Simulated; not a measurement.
# Pt2W: further runs on the relaxed cell

The task here is to estimate one member of a computed series from the others.

Method: DFT PBE, scalar-relativistic, plane waves, PAW.

1 further run of the same task is left out (set aside as unsound or not needed).

**The structure to begin with**

It takes space group Immm (No. 71, orthorhombic). Conventional cell: a = 2.792 Å, b = 3.981 Å, c = 8.354 Å, α = 90.00°, β = 90.00°, γ = 90.00°. Pt (site symmetry mm2) is surrounded by 7 Pt at 2.72 to 2.83 Å and 5 W at 2.79 to 2.81 Å. W (site symmetry mmm) has 10 Pt at 2.79 to 2.81 Å and 2 W at 2.79 Å as nearest neighbours.

Structure file:

```cif
data_structure
_symmetry_space_group_name_H-M 'P 1'
_symmetry_Int_Tables_number 1
_cell_length_a 4.8328
_cell_length_b 4.8328
_cell_length_c 4.8328
_cell_angle_alpha 146.421
_cell_angle_beta 131.360
_cell_angle_gamma 60.402
_cell_volume 46.42
loop_
_atom_site_label
_atom_site_type_symbol
_atom_site_fract_x
_atom_site_fract_y
_atom_site_fract_z
_atom_site_occupancy
Pt1 Pt 0.66302 0.66302 0.00000 1
Pt2 Pt 0.33698 0.33698 0.00000 1
W1 W 0.00000 0.00000 0.00000 1
```

It goes back to an entry of the Materials Project, which need not be the stable form.

It is the result of an earlier relaxation at this level (volume 15.47 Å³/atom; gap on the mesh: none (metal)).

Set-up of the first run:

The input, input.yaml:

```yaml
crystal:
  lattice:
    - [-1.3818942924, 1.9702027382, 4.1346188284]
    - [1.3818942924, -1.9702027382, 4.1346188284]
    - [1.3818942924, 1.9702027382, -4.1346188284]
  atoms:
    - { symbol: Pt, position: [0.6630217222, 0.6630217222, 0.0] }
    - { symbol: Pt, position: [0.3369782778, 0.3369782778, 0.0] }
    - { symbol: W, position: [0.0, 0.0, 0.0] }
basis:
  ecutwfc: 420
kpoints:
  mp_grid: { grid: [18, 18, 18] }
hamiltonian:
  xc: pbe
scf:
  occupations: { method: gaussian, width: 0.1 }
output:
  forces: true
  stress: true
  eigenvalues: true
relax:
  adjacent_minimum: "off"
  f_tol: 0.01
  max_steps: 30
  cell: { stress_tol: 0.1, fix: [volume] }
```

Run with:

```bash
$ dft run input.yaml --threads 1 --pin off --max-ram 2560MiB --backend cpu --events-out ev --progress --plain --runs-dir out
```

Among the steps run: The cell scaled to 0.97 of its volume; The cell scaled to 1.03 of its volume; Point at V/V0 = 0.94; Volume × 1.06; Volume × 0.91; The cell scaled to 1.10 of its volume; Point at V/V0 = 0.88.

One of the session's tables, all rows but one given; the rest of the session is left out.

It belongs to the step «Equation of state». 

```
volume (Å³/atom)  energy above the lowest point (meV/atom)  pressure (GPa)
          13.617                                     259.2           50.78
          14.081                                     136.4           34.51
          14.545                                      56.8           20.90
          15.009                                      13.3            9.51
          15.473                                       0.0           -0.02
          15.938                                         ?               ?
          16.402                                      45.0          -14.59
          17.021                                     115.6          -21.65
```

**Question.** Estimate the row for volume (Å³/atom) = 15.938.

Worked estimate for «energy above the lowest point (meV/atom)». A straight line through the neighbours (15.473, 0.0) and (16.402, 45.0) gives 0.0 + (45.0 − 0.0) × (15.938 − 15.473) / (16.402 − 15.473) = 22.5; a parabola fitted to 4 rows on both sides gives 12.4.

As computed: energy above the lowest point (meV/atom): 12.0; pressure (GPa): -7.97. In «energy above the lowest point (meV/atom)» the line misses by +10.5 and the parabola by +0.4.

Wall time of the runs with 3 atoms in the input, where recorded: PBE fixed-volume relaxation (7 runs), 6.7 to 9.9 min each; PBE cell relaxation, 9.1 min. They ran on one thread of Arm Neoverse N1. This isn't a like-for-like benchmark. The hosts were shared with other jobs. The program was a development build.
